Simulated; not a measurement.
## NaLuS2, a database entry at a rescaled volume

```
Lu S Na
1.0
     1.95051    3.37838    0.00000
    -1.95051    3.37838    0.00000
     0.00000   -2.25225    6.59178
Lu S Na
1 2 1
Cartesian
  0.0000 0.0000 0.0000
  0.0000 0.0000 5.0854
  0.0000 4.5045 1.5064
  0.0000 2.2523 3.2959
```

Level: r2SCAN, no spin polarisation; 500 eV; 8×8×8 Γ-centred mesh; fermi-dirac occupations (width 0.1 eV); the program, fixed geometry.

Question: Is there a gap, and of what kind?

Answer: The gap is 2.67 eV, indirect (the least direct gap found is 3.64 eV).

Question: Which atom feels the largest force, and which way?

Answer: The largest is on S3 (and as large on other atoms): 0.29 eV/Å, components (0.00, 0.00, -0.29). It makes 56° with the line to a nearest neighbour, Lu1 at 2.71 Å.

Question: What does the stress say?

Answer: The pressure is -1.0 GPa (compression positive), so with the atoms held at these fractions the cell would first shrink.

Question: What is the formation energy?

Answer: -2.11 eV an atom against the elements' usual phases (free molecules for gases, crystals otherwise, with no correction for O₂ or N₂), so it is bound against them; other compounds may still compete. Relaxing would lower it.

Question: Describe some of the short contacts.

Answer: Lu–S at 2.71 Å: least valence density 0.31 e/Å³ and ELF 0.20 there. S–Na at 2.88 Å: least valence density 0.08 e/Å³ and ELF 0.02 there, a closed-shell (ionic or weak) contact. Both are smooth PAW fields, read partly inside the augmentation spheres.

Question: How is the charge shared?

Answer: Bader charges in e: Na +0.87, Lu +2.00, S -1.43. In the mean Lu gives up most and S takes most.

Question: Which orbitals make up the band edges?

Answer: Within 0.7 eV of the edges, the states project mainly on S p (92 %) below the gap and on Lu d (77 %) above it.

Origin: a database entry at a rescaled volume.

Run time: the run behind this (4 atoms in its input) needed 61 s of wall time on one thread (processor not recorded). The program was a development build.
